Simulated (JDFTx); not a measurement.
# AgI under changes of volume

One of the cells (33.902 Å³/atom); the others are scaled copies at fixed shape and fractional positions:

```
I Ag
1.0
     0.00000    3.23650    3.23650
     3.23650    0.00000    3.23650
     3.23650    3.23650    0.00000
I Ag
1 1
Cartesian
  4.8548 4.8548 4.8548
  0.0000 0.0000 0.0000
```

Measurements of this composition are mostly on another form, of space group No. 229.

| Quantity | Value |
| --- | --- |
| Program | JDFTx 1.7.0 (patched build) |
| Functional | PBE |
| Potentials or basis | PseudoDojo-SR-PBE-0.5-standard |
| Cutoff | 1116 eV |
| Density cutoff | 8925 eV |
| k mesh | 7 × 7 × 7 |
| Occupations | fermi-dirac, width 0.05 eV |
| Spin | no spin polarisation |

```csv
volume (Å³/atom),energy over the lowest point (meV/atom),pressure (GPa)
31.868,56.97,4.7
32.546,38.86,3.7
33.224,24.76,2.8
33.902,14.20,2.1
34.580,?,?
35.258,2.16,0.7
35.936,0.00,0.2
```

Question: What does the run at 34.580 Å³/atom give?

Answer: Energy over the lowest point 6.80 meV/atom; pressure 1.4 GPa.

Worked out: A Birch-Murnaghan fit of order 3 (a polynomial in V^(-2/3)) to the other rows has its minimum at 36.26 Å³/atom, just outside them, with B0 = V·E''(V) = 26 GPa and B' = 5.5. It gives 6.79 meV/atom at 34.580 Å³/atom, against the run's 6.80, and -dE/dV = 1.4 GPa, against 1.4.

Energies are extrapolated to zero smearing.

Run times: 7 timed runs behind this (PBE equation of state; inputs of 2 atoms) took 2.1 to 2.2 min of wall time each (median 2.1 min), on one thread of Arm Neoverse V2. Launch command: `jdftx -c 1 -i AgI.in -o AgI.out`. The hosts were shared with other jobs, which can slow a run.
